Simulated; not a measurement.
# CuO (Tenorite) (C2/c): notebook, part 2 of 2

## (4) Single point, BLYP, 9.53 Å³/atom (volume scaled by 0.94)

File input.yaml:

```yaml
crystal:
  lattice:
    - [2.2940437287, -1.6763657078, 0.0]
    - [2.2940437287, 1.6763657078, 0.0]
    - [-0.8326750593, 0.0, 4.9546185987]
  atoms:
    - { symbol: Cu, position: [0.5, 0.0, 0.5] }
    - { symbol: Cu, position: [0.0, 0.5, 0.0] }
    - { symbol: O, position: [0.4184, 0.5816, 0.75] }
    - { symbol: O, position: [0.5816, 0.4184, 0.25] }
hamiltonian:
  xc: blyp
  pseudopotentials: { kind: paw }
kpoints:
  mp_grid: { grid: [10, 10, 5] }
scf:
  occupations: { method: fermi_dirac, width: 0.05 }
output:
  forces: true
  stress: true
  eigenvalues: true
```

On the command line:

```bash
> dft run input.yaml --threads 2 --pin off --max-ram 5120MiB --backend cpu --events-out ev --progress --plain --runs-dir out
```

Wall time 4.4 s (2 threads of Arm Neoverse V1, shared host); peak memory 0.4 GiB.

The run converged. Its results:

```
Free energy            : -14404.2051 eV
Pressure               : 26.7 GPa
Largest force          : 0.011 eV/Å
Band gap on the k mesh : none (metal or under the smearing width)
```

Caveat: the pressure holds a Pulay correction of +0.9 GPa for the finite cutoff; the run has no spin polarisation; semilocal functionals often make such compounds metallic where correlation or magnetic order opens a gap, which also shifts bond lengths; the PAW data sets come from PBE, with cores solved anew for the run's functional, which leaves a small shift of forces and pressure.

## (5) Single point, BLYP, 9.73 Å³/atom (volume scaled by 0.96)

input.yaml: that of step 4 with these lines changed.

```diff
@@ -2,5 +2,5 @@
   lattice:
-    - [2.2940437287, -1.6763657078, 0.0]
-    - [2.2940437287, 1.6763657078, 0.0]
-    - [-0.8326750593, 0.0, 4.9546185987]
+    - [2.3101994985, -1.6881714891, 0.0]
+    - [2.3101994985, 1.6881714891, 0.0]
+    - [-0.8385391614, 0.0, 4.9895114286]
   atoms:
@@ -21 +21,5 @@
   eigenvalues: true
+  write_density: true
+  write_potential: true
+  elf: true
+  volumetric_format: npy
```

On the command line:

```bash
> dft run input.yaml --threads 2 --pin off --max-ram 5120MiB --backend cpu --events-out ev --progress --plain --runs-dir out
```

Run time: 6.3 s. Hardware: 2 threads of Arm Neoverse V1, shared host; peak memory 0.4 GiB.

It converged, with:

* Free energy: -14404.3268 eV
* Pressure: 21.4 GPa
* Largest force: 0.089 eV/Å
* Band gap on the k mesh: none (metal or under the smearing width)

Caveat: the pressure holds a Pulay correction of +0.9 GPa for the finite cutoff; the run has no spin polarisation; semilocal functionals often make such compounds metallic where correlation or magnetic order opens a gap, which also shifts bond lengths; the PAW data sets come from PBE, with cores solved anew for the run's functional, which leaves a small shift of forces and pressure.

## (6) Single point, BLYP, 9.93 Å³/atom (volume scaled by 0.98)

input.yaml: that of step 5 with these lines changed.

```diff
@@ -2,5 +2,5 @@
   lattice:
-    - [2.3101994985, -1.6881714891, 0.0]
-    - [2.3101994985, 1.6881714891, 0.0]
-    - [-0.8385391614, 0.0, 4.9895114286]
+    - [2.3261324123, -1.699814419, 0.0]
+    - [2.3261324123, 1.699814419, 0.0]
+    - [-0.8443223728, 0.0, 5.0239229397]
   atoms:
```

Potentials or basis: built-in PAW.

On the command line:

```bash
> dft run input.yaml --threads 2 --pin off --max-ram 5120MiB --backend cpu --events-out ev --progress --plain --runs-dir out
```

Run time: 6.3 s. Hardware: 2 threads of Arm Neoverse V1, shared host; peak memory 0.41 GiB.

Results (log left out):

| Property | Result |
| --- | --- |
| Free energy | -14404.4231 eV |
| Pressure | 16.7 GPa |
| Largest force | 0.161 eV/Å |
| Band gap on the k mesh | none (metal or under the smearing width) |

Caveat: the pressure holds a Pulay correction of +0.9 GPa for the finite cutoff; the run has no spin polarisation; semilocal functionals often make such compounds metallic where correlation or magnetic order opens a gap, which also shifts bond lengths; the PAW data sets come from PBE, with cores solved anew for the run's functional, which leaves a small shift of forces and pressure.

## (7) Single point, BLYP, 10.13 Å³/atom

input.yaml: that of step 6 with these lines changed.

```diff
@@ -2,5 +2,5 @@
   lattice:
-    - [2.3261324123, -1.699814419, 0.0]
-    - [2.3261324123, 1.699814419, 0.0]
-    - [-0.8443223728, 0.0, 5.0239229397]
+    - [2.34185, -1.7113, 0.0]
+    - [2.34185, 1.7113, 0.0]
+    - [-0.8500274268, 0.0, 5.0578693947]
   atoms:
```

On the command line:

```bash
> dft run input.yaml --threads 2 --pin off --max-ram 5120MiB --backend cpu --events-out ev --progress --plain --runs-dir out
```

It took 6.5 s on 2 threads of Arm Neoverse V1, shared host; peak memory 0.41 GiB.

Results (log left out):

```yaml
Free_energy: -14404.4968 eV
Pressure: 12.5 GPa
Largest_force: 0.227 eV/Å
Band_gap_on_the_k_mesh: none (metal or under the smearing width)
```

Caveat: the pressure holds a Pulay correction of +0.9 GPa for the finite cutoff; the run has no spin polarisation; semilocal functionals often make such compounds metallic where correlation or magnetic order opens a gap, which also shifts bond lengths; the PAW data sets come from PBE, with cores solved anew for the run's functional, which leaves a small shift of forces and pressure.

## (8) Single point, BLYP, 10.34 Å³/atom (volume scaled by 1.02)

input.yaml: that of step 7 with these lines changed.

```diff
@@ -2,5 +2,5 @@
   lattice:
-    - [2.34185, -1.7113, 0.0]
-    - [2.34185, 1.7113, 0.0]
-    - [-0.8500274268, 0.0, 5.0578693947]
+    - [2.3573593924, -1.7226334429, 0.0]
+    - [2.3573593924, 1.7226334429, 0.0]
+    - [-0.8556569116, 0.0, 5.0913661947]
   atoms:
```

On the command line:

```bash
> dft run input.yaml --threads 2 --pin off --max-ram 5120MiB --backend cpu --events-out ev --progress --plain --runs-dir out
```

It took 6.6 s on 2 threads of Arm Neoverse V1, shared host; peak memory 0.41 GiB.

It converged, with:

```yaml
Free_energy: -14404.5501 eV
Pressure: 8.7 GPa
Largest_force: 0.287 eV/Å
Band_gap_on_the_k_mesh: none (metal or under the smearing width)
```

Caveat: the pressure holds a Pulay correction of +0.9 GPa for the finite cutoff; the run has no spin polarisation; semilocal functionals often make such compounds metallic where correlation or magnetic order opens a gap, which also shifts bond lengths; the PAW data sets come from PBE, with cores solved anew for the run's functional, which leaves a small shift of forces and pressure.

## (9) Single point, BLYP, 10.54 Å³/atom (volume scaled by 1.04)

input.yaml: that of step 8 with these lines changed.

```diff
@@ -2,5 +2,5 @@
   lattice:
-    - [2.3573593924, -1.7226334429, 0.0]
-    - [2.3573593924, 1.7226334429, 0.0]
-    - [-0.8556569116, 0.0, 5.0913661947]
+    - [2.3726673498, -1.7338196878, 0.0]
+    - [2.3726673498, 1.7338196878, 0.0]
+    - [-0.861213281, 0.0, 5.1244279405]
   atoms:
@@ -21,5 +21 @@
   eigenvalues: true
-  write_density: true
-  write_potential: true
-  elf: true
-  volumetric_format: npy
```

Potentials or basis: built-in PAW.

On the command line:

```bash
> dft run input.yaml --threads 2 --pin off --max-ram 5120MiB --backend cpu --events-out ev --progress --plain --runs-dir out
```

Run time: 4.7 s. Hardware: 2 threads of Arm Neoverse V1, shared host; peak memory 0.4 GiB.

The run converged. Its results:

```
Free energy            : -14404.5850 eV
Pressure               : 5.2 GPa
Largest force          : 0.342 eV/Å
Band gap on the k mesh : none (metal or under the smearing width)
```

Caveat: the pressure holds a Pulay correction of +0.8 GPa for the finite cutoff; the run has no spin polarisation; semilocal functionals often make such compounds metallic where correlation or magnetic order opens a gap, which also shifts bond lengths; the PAW data sets come from PBE, with cores solved anew for the run's functional, which leaves a small shift of forces and pressure.

## (10) Single point, BLYP, 10.74 Å³/atom (volume scaled by 1.06)

input.yaml: that of step 9 with these lines changed.

```diff
@@ -2,5 +2,5 @@
   lattice:
-    - [2.3726673498, -1.7338196878, 0.0]
-    - [2.3726673498, 1.7338196878, 0.0]
-    - [-0.861213281, 0.0, 5.1244279405]
+    - [2.3877802882, -1.744863423, 0.0]
+    - [2.3877802882, 1.744863423, 0.0]
+    - [-0.8666988638, 0.0, 5.157068489]
   atoms:
```

On the command line:

```bash
> dft run input.yaml --threads 2 --pin off --max-ram 5120MiB --backend cpu --events-out ev --progress --plain --runs-dir out
```

Run time: 4.8 s. Hardware: 2 threads of Arm Neoverse V1, shared host; peak memory 0.41 GiB.

Results (log left out):

* Free energy: -14404.6035 eV
* Pressure: 2.1 GPa
* Largest force: 0.393 eV/Å
* Band gap on the k mesh: none (metal or under the smearing width)

Caveat: the pressure holds a Pulay correction of +0.8 GPa for the finite cutoff; the run has no spin polarisation; semilocal functionals often make such compounds metallic where correlation or magnetic order opens a gap, which also shifts bond lengths; the PAW data sets come from PBE, with cores solved anew for the run's functional, which leaves a small shift of forces and pressure.

## (11) Equation of state, BLYP

This step only gathers the single runs of the series.

Results:

```
Equilibrium volume                        : 10.90 Å³/atom (rough: see the caveat)
Bulk modulus at fixed shape and positions : 145 GPa (rough)
```

Energy against volume, from the lowest point:
| volume (Å³/atom) | energy (meV/atom) |
| --- | --- |
| 9.527 | 99.60 |
| 9.730 | 69.17 |
| 9.932 | 45.09 |
| 10.135 | 26.68 |
| 10.338 | 13.35 |
| 10.540 | 4.62 |
| 10.743 | 0.00 |

Caveat: the potentials were made for another functional, which shifts forces and pressure; the minimum lies near or beyond the end of the volumes run; the cell was scaled at fixed shape and fractional positions, which overstates the stiffness of a crystal with free parameters, most of all of layers and chains; the run has no spin polarisation.

## (12) Summary

```csv
task,level,U,k mesh,points for each segment of the path,hubbard projectors,double counting,gap on the mesh (eV)
phonons,LDA,-,8 × 8 × 5,-,-,-,none
band structure,PBE+U,Cu d U = 4.5 eV,10 × 10 × 5,14,ortho-atomic (the default),fll (the default),none
equation of state,BLYP,-,10 × 10 × 5,-,-,-,-
```

Alike in all rows: potentials or basis built-in PAW; no spin polarisation; cell as given; cutoff (eV) 420; smearing fermi-dirac 0.05 eV.

Caveats: the run has no spin polarisation; semilocal functionals often make such compounds metallic where correlation or magnetic order opens a gap, which also shifts bond lengths (some runs); the PAW data sets come from PBE, with cores solved anew for the run's functional, which leaves a small shift of forces and pressure (some runs); U without spin polarisation on a metal has little footing (some runs); the potentials were made for another functional, which shifts forces and pressure (some runs); the minimum lies near or beyond the end of the volumes run (some runs); the cell was scaled at fixed shape and fractional positions, which overstates the stiffness of a crystal with free parameters, most of all of layers and chains (some runs).

Total energies depend on the potentials used, so only differences within one code and one set of settings carry meaning.
